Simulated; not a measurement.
Set up this calculation, as the native input.

- Task: relaxation of cell and atoms
- Functional: r2SCAN
- Potentials or basis: all-electron LAPW, scalar-relativistic
- Basis error allowed: 0.001 eV/atom
- k mesh: 9 × 9 × 8
- Occupations: fermi-dirac, width 0.05 eV
- Spin: no spin polarisation

Crystal: TiRh.

```
Rh Ti
1.0
     2.98800    0.00000    0.00000
     0.00000    2.98800    0.00000
     0.00000    0.00000    3.35000
Rh Ti
1 1
Direct
  0.00000 0.00000 0.00000
  0.50000 0.50000 0.50000
```

These files were run (other wordings do the same):

input.yaml

```yaml
crystal:
  lattice:
    - [2.988, 0.0, 0.0]
    - [0.0, 2.988, 0.0]
    - [0.0, 0.0, 3.35]
  atoms:
    - { symbol: Rh, position: [0.0, 0.0, 0.0] }
    - { symbol: Ti, position: [0.5, 0.5, 0.5] }
kpoints:
  mp_grid: { grid: [9, 9, 8] }
scf:
  occupations: { method: fermi_dirac, width: 0.05 }
hamiltonian:
  xc: r2scan
  pseudopotentials: { kind: all_electron, lapw: { basis_error: 0.001 } }
output:
  forces: true
  stress: true
relax:
  f_tol: 0.01
  max_steps: 60
  cell: {}
```

Potentials or basis: all-electron LAPW, scalar-relativistic.

The run is started by

```bash
$ dft run input.yaml --threads 1 --pin off --max-ram 3072MiB --backend cpu --events-out ev --progress --plain --runs-dir out
```

It gave:

The relaxed volume is 14.73 Å³/atom. The relaxed cell is a = 2.942 Å, b = 2.942 Å, c = 3.402 Å, α = 90.00°, β = 90.00°, γ = 90.00°, the space group after relaxing (to 0.05 Å) is P4/mmm (No. 123) and the energy gained by relaxing is 5.3 meV/atom. The ionic steps are 5 and the pressure after relaxing is 0.0 GPa.

Run time: 90 s on 1 thread of Arm Neoverse V1 (shared host), peak memory 0.49 GiB.
